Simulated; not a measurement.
Superlattices of relaxed bulk Ir (Fm-3m, 14.50 Å³/atom, gap on the mesh 0.00 eV) and Rh in the same structure; m/n counts planes of the exchanged element, first for Ir. Cell and atoms are relaxed, and the formation energy counts from both relaxed end members.

Computed with DFT PBE, scalar-relativistic, plane waves, PAW.

Cutoff 420 eV; k points 18×18×4 on the computed 6-atom cell (Γ-centred); Gaussian smearing, width 0.10 eV; no spin polarisation.

Start (1/5 along [111]):

```
Ir Rh
1.0
     2.71299    0.00000    0.00000
    -1.35649    2.34952    0.00000
     0.00000    0.00000   13.29088
Ir Rh
1 5
Cartesian
  0.0000 0.0000 0.0000
  0.0000 1.5663 2.2151
  1.3565 0.7832 4.4303
  1.3565 2.3495 6.6454
  0.0000 1.5663 8.8606
  1.3565 0.7832 11.0757
```

Q: What does the relaxation give?

A: The free energy falls by 0 meV/atom.

| Item | Value |
| --- | --- |
| formation energy (meV/atom) | -7.8 |
| volume (Å³/atom) | 14.12 |
| gap on the mesh (eV) | 0 |

Relaxed structure:
```
CELL_PARAMETERS angstrom
2.71329 0.00000 0.00000
-1.35665 2.34978 0.00000
0.00000 0.00000 13.28783
ATOMIC_POSITIONS crystal
Ir 0.00000 0.00000 0.00000
Rh 0.33333 0.66667 0.16672
Rh 0.66667 0.33333 0.33391
Rh 0.00000 0.00000 0.50000
Rh 0.33333 0.66667 0.66609
Rh 0.66667 0.33333 0.83328
```

Spin-orbit coupling is left out, which matters for the bands of heavy elements.

Small energy differences in metals hang on the k mesh (about 10 mJ/m² or 1 to 2 meV/atom on the mesh of the relaxation).

It took 2.7 min on 2 threads of Intel(R) Xeon(R) Processor @ 2.50GHz (Skylake/Cascade Lake) (shared host), peak memory 0.8 GiB.